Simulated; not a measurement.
Wanted: the native input for a run.

- Task: band structure
- Functional: LDA
- Potentials or basis: all-electron LAPW, scalar-relativistic
- Cutoff: 214 eV (chosen from the basis error)
- Basis error allowed: 0.002 eV/atom
- k mesh: 6 × 6 × 7
- Occupations: fermi-dirac, width 0.05 eV
- Spin: no spin polarisation

Crystal: MgS3.

```
S Mg
1.0
     4.23063    0.00000    0.00000
     0.00000    4.83045    0.00000
     0.00000    0.00000    3.66443
S Mg
3 1
Direct
  0.50000 0.50000 0.65472
  0.00000 0.00000 0.34525
  0.50000 0.00000 0.55686
  0.00000 0.50000 0.10984
```

The cell comes from a database or a generator and needn't be the stable form of this composition.

The input as run:

input.yaml

```yaml
crystal:
  lattice:
    - [4.23063406, 0.0, 0.0]
    - [0.0, 4.83044563, 0.0]
    - [0.0, 0.0, 3.66443496]
  atoms:
    - { symbol: S, position: [0.5, 0.5, 0.65472022] }
    - { symbol: S, position: [0.0, 0.0, 0.34525177] }
    - { symbol: S, position: [0.5, 0.0, 0.55686382] }
    - { symbol: Mg, position: [0.0, 0.5, 0.10983519] }
kpoints:
  mp_grid: { grid: [6, 6, 7] }
  band_path:
    path:
      - [0.0, 0.0, 0.0]
      - [0.0, 0.0, 0.5]
      - [0.5, 0.0, 0.5]
      - [0.5, 0.0, 0.0]
      - [0.0, 0.0, 0.0]
      - [0.0, 0.5, 0.0]
      - [0.0, 0.5, 0.5]
      - [0.5, 0.5, 0.5]
    npoints: 10
scf:
  occupations: { method: fermi_dirac, width: 0.05 }
hamiltonian:
  xc: lda
  pseudopotentials: { kind: all_electron, lapw: { basis_error: 0.002 } }
output:
  forces: true
  stress: true
  eigenvalues: true
```

Potentials or basis: all-electron LAPW, scalar-relativistic.

Launch:

```bash
$ dft run input.yaml --threads 2 --pin off --max-ram 8192MiB --backend cpu --events-out ev --progress --plain --runs-dir out
```

Results of the run:

- Pressure: -3.5 GPa
- Largest force: 0.048 eV/Å
- Band gap along the path: none (metal or under the smearing width)

Wall time 29 s on 2 threads of Intel(R) Xeon(R) Platinum 8259CL CPU @ 2.50GHz (Skylake/Cascade Lake), on a shared host, peak memory 0.41 GiB.
